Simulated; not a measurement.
**Sr under changes of volume**

One of the cells (56.319 Å³/atom); the others are scaled copies at fixed shape and fractional positions:

```
Sr
1.0
     0.00000    3.04235    3.04235
     3.04235    0.00000    3.04235
     3.04235    3.04235    0.00000
Sr
1
Direct
  0.00000 0.00000 0.00000
```

```yaml
Program: an electronic-structure code
Functional: r2SCAN
Potentials_or_basis: all-electron LAPW, scalar-relativistic
Cutoff: 69 eV (chosen from the basis error)
Basis_error_allowed: 0.001 eV/atom
k_mesh: 8 × 8 × 8
Occupations: fermi-dirac, width 0.05 eV
Spin: no spin polarisation
```

```tsv
volume (Å³/atom)	energy over the lowest point (meV/atom)	pressure (GPa)
52.940	8.61	0.9
54.067	3.93	0.6
55.193	?	?
56.319	0.00	0.1
57.446	0.55	-0.2
58.572	2.63	-0.4
59.698	6.10	-0.6
```

Problem. What does the run at 55.193 Å³/atom give?

Solution. Energy over the lowest point 1.08 meV/atom; pressure 0.3 GPa.

Worked out: A Birch-Murnaghan fit of order 3 (a polynomial in V^(-2/3)) to the other rows has its minimum at 56.50 Å³/atom with B0 = V·E''(V) = 11.5 GPa (rough, since the energies scatter). It gives 1.10 meV/atom at 55.193 Å³/atom, against the run's 1.08, and -dE/dV = 0.3 GPa, against 0.3.

Energies are extrapolated to zero smearing.

The runs don't all hold the same shells in valence.

Timing: 7 timed runs behind this (r2SCAN single point) needed 2.3 to 3.6 s of wall time each (median 3 s), on one thread of Arm Neoverse V1. Launch command: `dft run input.yaml --threads 1 --pin off --max-ram 3072MiB --backend cpu --events-out ev --progress --plain --runs-dir out`. The hosts were shared with other jobs. The program was a development build.
